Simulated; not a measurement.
# NbRu: one input, then a changed one

The cell is the one relaxed in the Materials Project (mp-11516), not relaxed further here; entries there can be hypothetical. The listed cell was then made from it by scaling, straining or moving an atom.

First run: DFT, PBEsol, all-electron PAW with datasets made for the crystal, scalar-relativistic.

Command: `dft run input.yaml --threads 1 --pin off --max-ram 2048MiB --backend cpu --events-out ev --progress --plain --runs-dir out` The run took 11 s on 1 thread of Arm Neoverse V1, on a shared host.

```yaml
crystal:
  lattice:
    - [3.2387347942, 0.0, 0.0]
    - [0.0, 3.2387347942, 0.0]
    - [0.0, 0.0, 3.2387347942]
  atoms:
    - { symbol: Nb, position: [0.0, 0.0, 0.0] }
    - { symbol: Ru, position: [0.5, 0.5, 0.5] }
kpoints:
  mp_grid: { grid: [10, 10, 10] }
scf:
  occupations: { method: fermi_dirac, width: 0.03 }
hamiltonian:
  xc: pbesol
  pseudopotentials: { kind: all_electron, datasets: crystal }
output:
  forces: true
  stress: true
  eigenvalues: true
  efg: { contact_densities: true }
```

Result: converged; pressure -19.41 GPa; 10 SCF iterations.

Spin polarisation is left out, and whether a magnetic state lies lower isn't shown here.

A second run of a changed input logged this at its end:

```
Space group: Pm-3m (ITA 221), of the structure as read, at distance tolerance 3.2e-5 Å
k-points: 56 of 1000
Non-local potential: Nb, projectors of the file, l = 0: 2, l = 1: 2, l = 2: 2
Non-local potential: Ru, projectors of the file, l = 0: 2, l = 1: 2, l = 2: 2
PAW form: soft (Blöchl's): semilocal exchange-correlation on the pseudo side does not see the compensation charge
PAW one-centre angular grid: Nb, 590 points (default); XC on its mesh's 1889 points in the sphere
PAW one-centre angular grid: Ru, 590 points (default); XC on its mesh's 1879 points in the sphere
Initial density: superposition of atomic densities (neutral atoms: chi_scale 0, normalization atom)
Initial wavefunctions: pseudopotential atomic-orbital guess
Functional: x = pbesol(κ = 0.804, μ = 0.12345679012345678), c = pbesol(β = 0.046)
iter 1 solved again at ethr=1.61e-2 eV; its pass at ethr=1.00e-1 eV (dr2=4.67e0 eV) is discarded
SCF iter   1: F=—  HF=-227123.539489 eV  |F-HF|=—  |Δ(HF+E_count)|=         —  Δρ=1.10e-1  dr2=4.74e0  ethr=1.61e-2  ⟨swp⟩=2.2  Hψ=5884  notcnv=0
preconditioner: auto → none  [metal: Δε(μ)=0.005 eV  Ē_g=7.062 eV  σ=0.030 eV  W_gap=0.04  n_scr=6 (ndim 8)  ℏωp=23.0 eV  f_vac=0.000  D(μ)=3.38/eV (n_scr^D=32)  sad-step TF]
SCF iter   2: F=—  HF=-227122.636675 eV  |F-HF|=—  |Δ(HF+E_count)|=   9.03e-1  Δρ=6.53e-2  dr2=1.82e0  ethr=1.61e-2  ⟨swp⟩=2.0  Hψ=2352  notcnv=0
SCF iter   3: F=—  HF=-227122.864051 eV  |F-HF|=—  |Δ(HF+E_count)|=   2.27e-1  Δρ=1.29e-1  dr2=1.06e1  ethr=6.28e-3  ⟨swp⟩=3.6  Hψ=3251  notcnv=0  recentre
Error: did not converge after 3 iterations: dr2 = 1.06e1 (threshold 6.25e-8), under the density mixer `msr1`, which `scf.mixing.algorithm: auto` chose by the deck's other keys (type `scf.mixing.algorithm: msr1` to keep it); raise `scf.max_iter`, which need not help a stalled SCF, or adjust the mixing (`scf.mixing`) or, under a smearing, its width (`scf.occupations.width`, in either direction: another width is another result); this SCF holds its density and magnetisation to the symmetry operations that it keeps, and cannot end on a state that breaks one of them: if the state sought breaks one, re-run with `crystal.symmetry.detect: false`, without `crystal.symmetry.time_reversal: true`, on a non-collinear deck whose state breaks time reversal, with `crystal.symmetry.time_reversal: false` beside it (there exact exchange or a DFT+U term alone can polarise the run; a magnetic state wants starting moments), where the deck allows it (that run may end on another state, and need not converge either); this run sums exchange and correlation on more points than the dense box has (`basis.xc_grid`), where a deck that converges on the dense box may not converge: try another level (where the key is left out runs that use forces, runs that use the stress, dielectric runs by a finite field, finite-displacement phonons, runs of phonons.displacement_patterns under a GGA or a meta-GGA, phonons by method: dfpt, dielectric runs by the response, runs on support functions, runs on PAW files under a meta-GGA or a hybrid on one, runs at kind: all_electron or under a hybrid on a GGA, runs under a text's formulas of a gradient, and runs on PAW files that evaluate rPW86 or Becke's exchange or LYP's correlation can take a finer level, which can go by the root key accuracy; a number is taken as typed), or, where it is served, `1`, the dense box, on which forces and the stress change with where the atoms sit on the grid; a lower level also moves a field's Born charges, by the response (dielectric, § Limitations, in the input reference) or by a finite field; under a meta-GGA, try another mixer (`scf.mixing.algorithm: anderson` or `broyden`); mind that the stability of the state on which such a run converges can go unchecked at the default of `scf.lower_state_search`; see `basis.xc_grid`, Limitations — the other mixer that `auto` picks from is left to try (`scf.mixing.algorithm: broyden`); it can need more iterations, either can converge an SCF that the other leaves open, and the two can end on different states; the input reference at `scf.mixing.algorithm` says more, and from which start to try it
```

What was wrong with the input?

Too few SCF iterations, by this change (others could give a like log):
```diff
@@ -11,4 +11,5 @@
 scf:
   occupations: { method: fermi_dirac, width: 0.03 }
+  max_iter: 3
 hamiltonian:
   xc: pbesol
```
